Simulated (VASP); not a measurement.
Set up this calculation in VASP 6.6.1, as the native input.

```
Task                   : band structure
Functional             : LDA
Potentials or basis    : VASP PAW LDA potentials, release 64 (K_sv, S)
Cutoff                 : 520 eV
k mesh                 : 6 × 6 × 6
Occupations            : gaussian, width 0.02 eV
Spin                   : no spin polarisation
Ladder                 : free
Further INCAR settings : ALGO = Fast; EDIFF = 1e-06; NBANDS = 19
```

The system is K2S.

```
K S
1.0
     0.00000    3.70694    3.70694
     3.70694    0.00000    3.70694
     3.70694    3.70694    0.00000
K S
2 1
Direct
  0.25000 0.25000 0.25000
  0.75000 0.75000 0.75000
  0.00000 0.00000 0.00000
```

The cell is a database's computed one.

One way to write it, as run:

POSCAR

```
K2S
1.0
    0.0000000000      3.7069394613      3.7069394613
    3.7069394613      0.0000000000      3.7069394613
    3.7069394613      3.7069394613      0.0000000000
K S
2 1
Direct
    0.2500000000      0.2500000000      0.2500000000
    0.7500000000      0.7500000000      0.7500000000
    0.0000000000      0.0000000000      0.0000000000
```

INCAR.step1

```
SYSTEM = K2S
  PREC = Accurate
  ENCUT = 520
  EDIFF = 1E-6
  ISMEAR = 0
  SIGMA = 0.02
  LREAL = .False.
  LASPH = .True.
  NELM = 80
  ALGO = Fast
  ISIF = 2
  LWAVE = .False.
  LCHARG = .True.
  NBANDS = 19
```

KPOINTS.step1

```
regular mesh
0
Gamma
  6 6 6
  0 0 0
```

INCAR.step2

```
SYSTEM = K2S
  PREC = Accurate
  ENCUT = 520
  EDIFF = 1E-6
  ISMEAR = 0
  SIGMA = 0.05
  LREAL = .False.
  LASPH = .True.
  NELM = 80
  ALGO = Fast
  ISIF = 2
  LWAVE = .False.
  LCHARG = .False.
  NBANDS = 19
  ICHARG = 11
```

KPOINTS.step2

```
path GXWKGLUWLK,UX
10
line-mode
reciprocal
 0.0000000000  0.0000000000  0.0000000000  G
 0.5000000000  0.0000000000  0.5000000000  X

 0.5000000000  0.0000000000  0.5000000000  X
 0.5000000000  0.2500000000  0.7500000000  W

 0.5000000000  0.2500000000  0.7500000000  W
 0.3750000000  0.3750000000  0.7500000000  K

 0.3750000000  0.3750000000  0.7500000000  K
 0.0000000000  0.0000000000  0.0000000000  G

 0.0000000000  0.0000000000  0.0000000000  G
 0.5000000000  0.5000000000  0.5000000000  L

 0.5000000000  0.5000000000  0.5000000000  L
 0.6250000000  0.2500000000  0.6250000000  U

 0.6250000000  0.2500000000  0.6250000000  U
 0.5000000000  0.2500000000  0.7500000000  W

 0.5000000000  0.2500000000  0.7500000000  W
 0.5000000000  0.5000000000  0.5000000000  L

 0.5000000000  0.5000000000  0.5000000000  L
 0.3750000000  0.3750000000  0.7500000000  K

 0.6250000000  0.2500000000  0.6250000000  U
 0.5000000000  0.0000000000  0.5000000000  X
```

Potentials or basis: VASP PAW LDA potentials, release 64 (K_sv, S).

The run is started by

```console
$ cat potpaw_LDA.64/K_sv/POTCAR potpaw_LDA.64/S/POTCAR > POTCAR
$ cp INCAR.step1 INCAR
$ cp KPOINTS.step1 KPOINTS
$ mpirun -np 1 vasp_std > vasp.out
$ cp INCAR.step2 INCAR
$ cp KPOINTS.step2 KPOINTS
$ mpirun -np 1 vasp_std > vasp.out
```

It gave:

| Property | Result |
| --- | --- |
| Band gap on the k mesh | 2.10 eV, indirect (least direct gap 2.31 eV) |
| Band gap along the path | 2.10 eV, indirect (least direct gap 2.31 eV) |

Caveat: the log is that of the step along the path at fixed density, whose energy, stress, charges and moments have no meaning.

Wall time 4.9 min on 1 thread of AMD EPYC 7R43 64-Core Processor (Zen 3), with other jobs on the host, peak memory 0.26 GiB.
